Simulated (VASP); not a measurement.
This VASP 6.6.1 run on Ni3Sn needs a look.

Contents of run.py:

```python
from ase.calculators.vasp import Vasp
from ase.eos import EquationOfState
from ase.io import Trajectory
from ase.spacegroup import crystal
from ase.units import GPa

atoms = crystal(
    ['Sn', 'Ni', 'Ni'],
    basis=[[0.0, 0.0, 0.0], [0.25, 0.25, 0.75], [0.5, 0.0, 0.0]],
    spacegroup=225,
    setting=1,
    cellpar=[5.98, 5.98, 5.98, 90.0, 90.0, 90.0],
    primitive_cell=True,
)
calc = Vasp(
    directory='calc',
    xc='rscan',
    pp='PBE',
    setups='minimal',
    pp_version='54',
    prec='Accurate',
    encut=500,
    ediff=1e-07,
    ismear=0,
    sigma=0.05,
    lreal=False,
    lasph=True,
    nelm=3,
    algo='Normal',
    isif=2,
    lwave=False,
    lcharg=False,
    ispin=2,
    lorbit=11,
    lmaxmix=4,
    lmixtau=True,
    ivdw=12,
    vdw_s6=1.0,
    vdw_s8=1.08859014,
    vdw_a1=0.47023427,
    vdw_a2=5.73408312,
    kpts=[8, 8, 8],
    gamma=True,
    magmom=[0.0, 0.0, 0.0, 0.0],
)
atoms.calc = calc
cell = atoms.cell.copy()
volumes, energies = [], []
traj = Trajectory('eos.traj', 'w')
for x in [0.94, 0.96, 0.98, 1.0, 1.02, 1.04, 1.06]:
    atoms.set_cell(cell * x ** (1 / 3), scale_atoms=True)
    volumes.append(atoms.get_volume())
    energies.append(atoms.get_potential_energy())
    traj.write(atoms)
    print(f'{x:5.2f} {volumes[-1]:12.5f} {energies[-1]:14.6f}')

v0, e0, B = EquationOfState(volumes, energies, eos='birchmurnaghan').fit()
print(f'V0 = {v0:.4f} A^3, E0 = {e0:.6f} eV, B = {B / GPa:.2f} GPa')
```

Potentials or basis: VASP PAW PBE potentials, release 54 (Sn, Ni).

Launch:

```bash
$ python run.py
```

Output:

```text
0.94     50.25409    -108.105581
 0.96     51.32333    -108.048435
 0.98     52.39256    -107.916162
 1.00     53.46180    -107.807720
 1.02     54.53103    -107.699627
 1.04     55.60027    -107.628010
 1.06     56.66951    -107.541411
<dir> RuntimeWarning: invalid value encountered in power
  eta = (V0 / V)**(1 / 3)
Traceback (most recent call last):
  ...
RuntimeError: Optimal parameters not found: Number of calls to function has reached maxfev = 1000.
```

OUTCAR:

```text
ENCUT = 500.000000
[... 1449 lines left out ...]
--------------------------------------------------
tot          0.001   0.003   0.019   0.023
```

Task: How did it end, and where is the flaw?

Result: The calculation stopped without meeting its thresholds. The input holds a flaw that was put in on purpose: too few electronic steps (NELM = 3).

Run time: the VASP run behind this (4 atoms in its input, 3 SCF iterations) lasted 4.5 min of wall time on one MPI rank of Intel Xeon 6975P-C (Granite Rapids). The host was shared with other jobs.
